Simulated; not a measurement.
## Al2Ru (I4/mmm), ideal shear of a crystal plane

All numbers below come from DFT r2SCAN, scalar-relativistic, plane waves, PAW. The runs took a 500 eV cutoff, a Γ-centred 15×15×3 mesh and Gaussian smearing (0.15 eV). No spin polarisation. Energies are free energies at this smearing, counted from the undisturbed cell; pressure is positive in compression.

Reference structure (relaxed at this level; it needn't be the usual structure):

```xyz
12
Lattice="-3.1218 0.0000 0.0000 0.0000 -3.1218 0.0000 0.0000 0.0000 16.8900" Properties=species:S:1:pos:R:3 pbc="T T T"
Al    0.0000    0.0000    2.0149
Al   -1.5609   -1.5609   14.6824
Al    0.0000    0.0000   10.4599
Al   -1.5609   -1.5609    6.2374
Al   -1.5609   -1.5609    3.5503
Al    0.0000    0.0000   16.2178
Al   -1.5609   -1.5609   11.9953
Al    0.0000    0.0000    7.7728
Ru    0.0000    0.0000    4.8939
Ru   -1.5609   -1.5609    0.6714
Ru    0.0000    0.0000   13.3389
Ru   -1.5609   -1.5609    9.1164
```

The cut lies on the cell's a–b face, a (0 0 1) plane (indices in the standard cell, whose axes needn't be the Cartesian ones shown) of area 9.75 Å², between layers 1.34 Å apart. Vector c is tilted by f times 1·a + 0·b (length 3.122 Å) with the atoms' Cartesian places fixed: one unrelaxed fault a cell. The traction is dγ/du, the slope of γ against the slip u in Å. Some rows repeat others by symmetry and weren't run.

```
     f  γ (mJ/m²) traction (GPa)
0.0000          0             0.0
0.1000        444            28.1
0.2000       1703            50.9
0.3000       3464            58.3
0.4000       5074            40.2
0.5000       5737             0.0
0.6000       5074           -40.2
0.8000       1703           -50.9
```

Problem. Read off the first barrier and the stress needed to climb it, and compare with Frenkel's sinusoid.

Solution. The first sampled maximum lies at f = 0.500, a slip of 1.56 Å, with γ ≈ 5737 mJ/m², which stands in for the unstable fault energy γ_us, and the steepest sampled slope before it is 58.3 GPa. A sinusoid γ = γ_us sin²(πu/λ) with its maximum there has λ = 3.12 Å and a largest slope πγ_us/λ = 57.7 GPa (1 mJ/m² per Å = 0.01 GPa).

Problem. Is there a metastable fault on this line?

Solution. Apart from points where γ returns to about zero, no local minimum shows among the samples, so at this sampling the line offers no fault for a dislocation to split on; a fault can still lie off the line.

The cut is rigid; relaxing the faces lowers these energies and usually the stresses.

In a metal these slopes depend on the k mesh and the smearing.

Cost: 6 runs of about 19 core-minutes in all, on Oxide Virtual Turin-like Processor (Zen 5) (shared hosts).